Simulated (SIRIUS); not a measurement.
# SnS2 (Berndtite-2T) (P-3m1) in SIRIUS: convergence with smearing width

Aim: find how far smearing width must go before the results for SnS2 (Berndtite-2T) settle, at PBE. This setting moves, with any that are tied to it; all else stays.

Everything below comes from runs of SIRIUS 7.12.0. Logs are shortened: lines on timing, memory, paths and dates and some standing lists are left out, and cuts for length are marked. The log counts tension as positive stress, the text compression.

## (1) Starting point

Symmetry: P-3m1, No. 164, trigonal system. Conventional cell: a = 3.639 Å, b = 3.639 Å, c = 5.868 Å, α = 90.00°, β = 90.00°, γ = 120.00°. Around Sn (site symmetry -3m) lie 6 S at 2.56 Å. S (site symmetry 3m) has 3 Sn at 2.56 Å as nearest neighbours.

## (2) With smearing width 0.3 eV

File sirius.json:

```json
{
  "control": {
    "processing_unit": "cpu",
    "std_evp_solver_name": "lapack",
    "gen_evp_solver_name": "lapack",
    "verbosity": 2,
    "print_forces": true,
    "ortho_rf": true,
    "use_second_variation": true,
    "rmt_max": 3.0,
    "num_bands_to_print": 24,
    "save_wf": true
  },
  "parameters": {
    "electronic_structure_method": "full_potential_lapwlo",
    "xc_functionals": ["XC_GGA_X_PBE", "XC_GGA_C_PBE"],
    "core_relativity": "dirac",
    "valence_relativity": "iora",
    "num_fv_states": 33,
    "smearing": "fermi_dirac",
    "smearing_width": 0.0110247967,
    "pw_cutoff": 20,
    "gk_cutoff": 3.45,
    "lmax_apw": 10,
    "lmax_rho": 8,
    "lmax_pot": 8,
    "num_mag_dims": 0,
    "auto_rmt": 0,
    "ngridk": [8, 8, 5],
    "shiftk": [0, 0, 0],
    "num_dft_iter": 80,
    "energy_tol": 1e-07,
    "density_tol": 1e-05,
    "use_symmetry": true
  },
  "settings": {"tol_ne": 1e-10},
  "iterative_solver": {"type": "exact"},
  "mixer": {"type": "anderson", "beta": 0.5, "max_history": 8},
  "unit_cell": {
    "lattice_vectors": [[6.8767133675, 0.0, 0.0], [-3.4383566838, 5.9554084709, 0.0], [0.0, 0.0, 11.0889128993]],
    "atom_types": ["S", "Sn"],
    "atom_files": {"S": "S.json", "Sn": "Sn.json"},
    "atoms": {"S": [[0.6666666667, 0.3333333333, 0.75], [0.3333333333, 0.6666666667, 0.25]], "Sn": [[0.0, 0.0, 0.0]]}
  }
}
```

File S.json:

```json
{
  "name": "sulphur",
  "symbol": "S",
  "number": 16,
  "mass": 32.065,
  "rmin": 1e-06,
  "rmt": 2.26,
  "nrmt": 800,
  "rinf": 13.52,
  "core": "1s",
  "valence": [
    {"basis": [{"enu": -0.06, "dme": 0, "n": 0, "auto": 0}, {"enu": -0.06, "dme": 1, "n": 0, "auto": 0}]},
    {"l": 0, "n": 1, "basis": [{"enu": -0.0966, "dme": 0, "n": 0, "auto": 0}]},
    {"l": 1, "n": 2, "basis": [{"enu": 0.04, "dme": 0, "n": 0, "auto": 0}]},
    {"l": 2, "n": 3, "basis": [{"enu": 0.04, "dme": 0, "n": 0, "auto": 0}]},
    {"l": 3, "n": 4, "basis": [{"enu": 0.04, "dme": 0, "n": 0, "auto": 0}]}
  ],
  "lo": [
    {
      "l": 0,
      "basis": [{"enu": -0.0966, "dme": 0, "n": 0, "auto": 0}, {"enu": -0.0966, "dme": 1, "n": 0, "auto": 0}]
    },
    {
      "l": 0,
      "basis": [{"enu": -0.0966, "dme": 1, "n": 0, "auto": 0}, {"enu": -0.0966, "dme": 2, "n": 0, "auto": 0}]
    },
    {
      "l": 0,
      "basis": [{"enu": -7.4363, "dme": 0, "n": 2, "auto": 1}, {"enu": -7.4363, "dme": 1, "n": 2, "auto": 1}]
    },
    {
      "l": 0,
      "basis": [{"enu": -0.0966, "dme": 0, "n": 0, "auto": 0}, {"enu": 2.2528, "dme": 0, "n": 0, "auto": 0}]
    },
    {"l": 1, "basis": [{"enu": 0.04, "dme": 0, "n": 0, "auto": 0}, {"enu": 0.04, "dme": 1, "n": 0, "auto": 0}]},
    {
      "l": 1,
      "basis": [{"enu": -5.4482, "dme": 0, "n": 2, "auto": 1}, {"enu": -5.4482, "dme": 1, "n": 2, "auto": 1}]
    },
    {
      "l": 1,
      "basis": [{"enu": -5.4482, "dme": 1, "n": 2, "auto": 1}, {"enu": 0.04, "dme": 0, "n": 0, "auto": 0}]
    },
    {"l": 1, "basis": [{"enu": 0.04, "dme": 0, "n": 0, "auto": 0}, {"enu": 3.6425, "dme": 0, "n": 0, "auto": 0}]},
    {"l": 2, "basis": [{"enu": 0.04, "dme": 0, "n": 0, "auto": 0}, {"enu": 0.04, "dme": 1, "n": 0, "auto": 0}]},
    {"l": 2, "basis": [{"enu": 0.04, "dme": 1, "n": 0, "auto": 0}, {"enu": 0.04, "dme": 2, "n": 0, "auto": 0}]},
    {"l": 2, "basis": [{"enu": 0.04, "dme": 0, "n": 0, "auto": 0}, {"enu": 3.0943, "dme": 0, "n": 0, "auto": 0}]},
    {"l": 3, "basis": [{"enu": 0.04, "dme": 0, "n": 0, "auto": 0}, {"enu": 0.04, "dme": 1, "n": 0, "auto": 0}]}
  ],
  "free_atom": [... radial grid and density of the free atom, the start of the SCF ...]
}
```

File Sn.json:

```json
{
  "name": "tin",
  "symbol": "Sn",
  "number": 50,
  "mass": 118.71,
  "rmin": 1e-06,
  "rmt": 2.5,
  "nrmt": 800,
  "rinf": 17.22,
  "core": "1s2s2p3s3p3d",
  "valence": [
    {"basis": [{"enu": -0.06, "dme": 0, "n": 0, "auto": 0}, {"enu": -0.06, "dme": 1, "n": 0, "auto": 0}]},
    {"l": 0, "n": 1, "basis": [{"enu": -0.037, "dme": 0, "n": 0, "auto": 0}]},
    {"l": 1, "n": 2, "basis": [{"enu": 0.04, "dme": 0, "n": 0, "auto": 0}]},
    {"l": 2, "n": 3, "basis": [{"enu": 0.04, "dme": 0, "n": 0, "auto": 0}]},
    {"l": 3, "n": 4, "basis": [{"enu": 0.04, "dme": 0, "n": 0, "auto": 0}]}
  ],
  "lo": [
    {
      "l": 0,
      "basis": [{"enu": -0.037, "dme": 0, "n": 0, "auto": 0}, {"enu": -0.037, "dme": 1, "n": 0, "auto": 0}]
    },
    {
      "l": 0,
      "basis": [{"enu": -4.7145, "dme": 0, "n": 4, "auto": 1}, {"enu": -4.7145, "dme": 1, "n": 4, "auto": 1}]
    },
    {
      "l": 0,
      "basis": [{"enu": -4.7145, "dme": 1, "n": 4, "auto": 1}, {"enu": -0.037, "dme": 0, "n": 0, "auto": 0}]
    },
    {
      "l": 0,
      "basis": [{"enu": -0.037, "dme": 0, "n": 0, "auto": 0}, {"enu": 2.523, "dme": 0, "n": 0, "auto": 0}]
    },
    {"l": 1, "basis": [{"enu": 0.04, "dme": 0, "n": 0, "auto": 0}, {"enu": 0.04, "dme": 1, "n": 0, "auto": 0}]},
    {
      "l": 1,
      "basis": [{"enu": -3.1043, "dme": 0, "n": 4, "auto": 1}, {"enu": -3.1043, "dme": 1, "n": 4, "auto": 1}]
    },
    {
      "l": 1,
      "basis": [{"enu": -3.1043, "dme": 1, "n": 4, "auto": 1}, {"enu": 0.04, "dme": 0, "n": 0, "auto": 0}]
    },
    {"l": 1, "basis": [{"enu": 0.04, "dme": 0, "n": 0, "auto": 0}, {"enu": 2.984, "dme": 0, "n": 0, "auto": 0}]},
    {"l": 2, "basis": [{"enu": 0.04, "dme": 0, "n": 0, "auto": 0}, {"enu": 0.04, "dme": 1, "n": 0, "auto": 0}]},
    {
      "l": 2,
      "basis": [{"enu": -0.7716, "dme": 0, "n": 4, "auto": 1}, {"enu": -0.7716, "dme": 1, "n": 4, "auto": 1}]
    },
    {
      "l": 2,
      "basis": [{"enu": -0.7716, "dme": 1, "n": 4, "auto": 1}, {"enu": 0.04, "dme": 0, "n": 0, "auto": 0}]
    },
    {"l": 2, "basis": [{"enu": 0.04, "dme": 0, "n": 0, "auto": 0}, {"enu": 3.368, "dme": 0, "n": 0, "auto": 0}]},
    {"l": 3, "basis": [{"enu": 0.04, "dme": 0, "n": 0, "auto": 0}, {"enu": 0.04, "dme": 1, "n": 0, "auto": 0}]},
    {"l": 3, "basis": [{"enu": 0.04, "dme": 0, "n": 0, "auto": 0}, {"enu": 2.824, "dme": 0, "n": 0, "auto": 0}]}
  ],
  "free_atom": [... radial grid and density of the free atom, the start of the SCF ...]
}
```

File sirius_start.json:

```json
{
  "control": {
    "processing_unit": "cpu",
    "std_evp_solver_name": "lapack",
    "gen_evp_solver_name": "lapack",
    "verbosity": 1,
    "print_forces": false,
    "ortho_rf": true,
    "use_second_variation": true,
    "rmt_max": 3.0,
    "num_bands_to_print": 24,
    "save_wf": false
  },
  "parameters": {
    "electronic_structure_method": "full_potential_lapwlo",
    "xc_functionals": ["XC_LDA_X", "XC_LDA_C_PW"],
    "core_relativity": "dirac",
    "valence_relativity": "iora",
    "num_fv_states": 33,
    "smearing": "fermi_dirac",
    "smearing_width": 0.0055123983,
    "pw_cutoff": 20,
    "gk_cutoff": 2.76,
    "lmax_apw": 10,
    "lmax_rho": 8,
    "lmax_pot": 8,
    "num_mag_dims": 0,
    "auto_rmt": 0,
    "ngridk": [3, 3, 2],
    "shiftk": [0, 0, 0],
    "num_dft_iter": 30,
    "energy_tol": 0.01,
    "density_tol": 0.05,
    "use_symmetry": true
  },
  "settings": {"tol_ne": 1e-10},
  "iterative_solver": {"type": "exact"},
  "mixer": {"type": "anderson", "beta": 0.5, "max_history": 8},
  "unit_cell": {
    "lattice_vectors": [[6.8767133675, 0.0, 0.0], [-3.4383566838, 5.9554084709, 0.0], [0.0, 0.0, 11.0889128993]],
    "atom_types": ["S", "Sn"],
    "atom_files": {"S": "S.json", "Sn": "Sn.json"},
    "atoms": {"S": [[0.6666666667, 0.3333333333, 0.75], [0.3333333333, 0.6666666667, 0.25]], "Sn": [[0.0, 0.0, 0.0]]}
  }
}
```

Potentials or basis: all-electron FP-LAPW, apw+lo standard.

Launch:

```bash
> OMP_NUM_THREADS=1 sirius.scf --input=sirius_start.json --output=start.json
> OMP_NUM_THREADS=1 sirius.scf --input=sirius.json --output=output.json --task=1
```

Output:

```text
[info] SIRIUS version : 7.12.0
[info] number of MPI ranks           : 1
[info] MPI grid                      : 1 1
[info] maximum number of OMP threads : 1
[fft] FFT context for density and potential
[fft] =====================================
[fft]   plane wave cutoff                     : 20
[fft]   grid size                             : 48 48 75   total : 172800
[fft]   grid limits                           : -23 24   -23 24   -37 37
[fft]   number of G-vectors within the cutoff : 61271
[fft]   number of G-shells                    : 3041
[fft] FFT context for coarse grid
[fft] =====================================
[fft]   plane wave cutoff                     : 6.9
[fft]   grid size                             : 18 18 27   total : 8748
[fft]   grid limits                           : -8 9   -8 9   -13 13
[fft]   number of G-vectors within the cutoff : 2539
[fft]   number of G-shells                    : 169
[unit cell] lattice vectors
[unit cell]   a1 :       6.8767133675      0.0000000000      0.0000000000
[unit cell]   a2 :      -3.4383566838      5.9554084709      0.0000000000
[unit cell]   a3 :       0.0000000000      0.0000000000     11.0889128993
[unit cell] reciprocal lattice vectors
[unit cell]   b1 :       0.9136901557      0.5275192573     -0.0000000000
[unit cell]   b2 :       0.0000000000      1.0550385146      0.0000000000
[unit cell]   b3 :       0.0000000000     -0.0000000000      0.5666186906
[unit cell] unit cell volume :       454.13131405 [a.u.^3]
[unit cell] 1/sqrt(omega)    :         0.04692554
[unit cell] MT volume        :       162.15373207 (35.71%)
[unit cell] IT volume        :       291.97758198 (64.29%)
[unit cell] number of atom types : 2
[unit cell] type id : 0 symbol :  S mt_radius :   2.260000 num_atoms : 2
[unit cell] type id : 1 symbol : Sn mt_radius :   2.500000 num_atoms : 1
[unit cell] total number of atoms : 3
[unit cell] number of symmetry classes : 2
[unit cell] atom id  type id  class id             position                      vector_field
[unit cell] ------------------------------------------------------------------------------------------
[unit cell]      0        0        0      0.66667   0.33333   0.75000      0.00000   0.00000   0.00000
[unit cell]      1        0        0      0.33333   0.66667   0.25000      0.00000   0.00000   0.00000
[unit cell]      2        1        1      0.00000   0.00000   0.00000      0.00000   0.00000   0.00000
[unit cell] atom id         position (Cartesian, a.u.)
[unit cell] ---------------------------------------------
[unit cell]      0       3.438357    1.985136    8.316685
[unit cell]      1      -0.000000    3.970272    2.772228
[unit cell]      2       0.000000    0.000000    0.000000
[... 382 lines left out ...]
[generate_core_charge_density]   n,l,k : 1 0 1  energy :       -1065.29541112
[generate_core_charge_density]   n,l,k : 2 0 1  energy :        -160.51090089
[generate_core_charge_density]   n,l,k : 2 1 1  energy :        -149.90918196
[generate_core_charge_density]   n,l,k : 2 1 2  energy :        -141.43200726
[generate_core_charge_density]   n,l,k : 3 0 1  energy :         -30.71981347
[generate_core_charge_density]   n,l,k : 3 1 1  energy :         -26.41352312
[generate_core_charge_density]   n,l,k : 3 1 2  energy :         -24.86540398
[generate_core_charge_density]   n,l,k : 3 2 2  energy :         -17.25658366
[generate_core_charge_density]   n,l,k : 3 2 3  energy :         -16.93700889
[... 24 lines left out ...]
[find] valence_eval_sum               :    -127.60575199
[find] core_eval_sum                  :   -4053.29426575
[find] kinetic energy                 :    7305.73530613
[find] enuc                           :   -8464.31783817
[find] <rho|V^{XC}>                   :    -282.15320231
[find] <rho|E^{XC}>                   :    -216.69143654
[find] <mag|B^{XC}>                   :       0.00000000
[find] <rho|V^{H}>                    :  -11204.48212127
[find] smearing (-TS)                 :      -0.00378782
[find] SCF correction                 :       0.00010555
[find] Total energy                   :   -6977.51492366 (Ha),  -13955.02984732 (Ry)
[find] Free energy (E-TS)             :   -6977.51871149 (Ha),  -13955.03742297 (Ry)
[find] band gap (eV)                  :       1.47462094
[find] Efermi                         :       0.17478954
[find] iteration : 7, RMS (target) : 4.8496e-06 (1.0000e-05) , energy difference (target) : 5.8380e-09 (1.0000e-07)
[find] converged after 8 SCF iterations!
[find] Charges and magnetic moments
[find] --------------------------------------------------------------------------------
[find] atom      charge    core leakage
[find] --------------------------------------------------------------------------------
[find]    0   14.694777    0.000000e+00
[find]    1   14.694777    0.000000e+00
[find]    2   47.887091    1.293190e-10
[find] total core leakage    : 1.29319003e-10
[find] interstitial charge   : 4.723353
[find] total charge          : 81.999998
[find] Energy
[find] --------------------------------------------------------------------------------
[find] valence_eval_sum               :    -127.60575199
[find] core_eval_sum                  :   -4053.29426575
[find] kinetic energy                 :    7305.73530613
[find] enuc                           :   -8464.31783817
[find] <rho|V^{XC}>                   :    -282.15320231
[find] <rho|E^{XC}>                   :    -216.69143654
[find] <mag|B^{XC}>                   :       0.00000000
[find] <rho|V^{H}>                    :  -11204.48212127
[find] smearing (-TS)                 :      -0.00378782
[find] SCF correction                 :       0.00010555
[find] Total energy                   :   -6977.51492366 (Ha),  -13955.02984732 (Ry)
[find] Free energy (E-TS)             :   -6977.51871149 (Ha),  -13955.03742297 (Ry)
[find] band gap (eV)                  :       1.47462094
[find] Efermi                         :       0.17478954
[ground_state]
[ground_state] ==== total Forces in Ha/bohr =====
[ground_state] atom:    0, force:      -0.0000000      0.0000000     -0.0054978
[ground_state] atom:    1, force:       0.0000000     -0.0000000      0.0054978
[ground_state] atom:    2, force:       0.0000000      0.0000000      0.0000000
[ground_state] ==== contribution from density =====
[ground_state] atom:    0, force:      -0.0000000      0.0000000      0.0747033
[ground_state] atom:    1, force:       0.0000000     -0.0000000     -0.0747033
[ground_state] atom:    2, force:       0.0000000      0.0000000      0.0000000
[ground_state] ==== contribution from Hartree potential =====
[ground_state] atom:    0, force:      -0.0000000      0.0000000     -0.2854423
[ground_state] atom:    1, force:       0.0000000     -0.0000000      0.2854423
[ground_state] atom:    2, force:       0.0000000      0.0000000      0.0000000
[ground_state] ==== contribution from IBS =====
[ground_state] atom:    0, force:      -0.0000000      0.0000000      0.2052412
[ground_state] atom:    1, force:       0.0000000     -0.0000000     -0.2052412
[ground_state] atom:    2, force:       0.0000000      0.0000000      0.0000000
```

Run time: 1.7 min. Hardware: 1 thread of Arm Neoverse V2, shared host; peak memory 0.62 GiB.

Results:

- Free energy: -189867.9567 eV
- Largest force: 0.283 eV/Å
- Band gap on the k mesh: 1.47 eV, indirect (least direct gap 1.96 eV)
- All electrons inside the program's atomic spheres: Sn 47.89; S 14.69 (radii S 2.26, Sn 2.5 bohr)

[end of part 1 of 2]
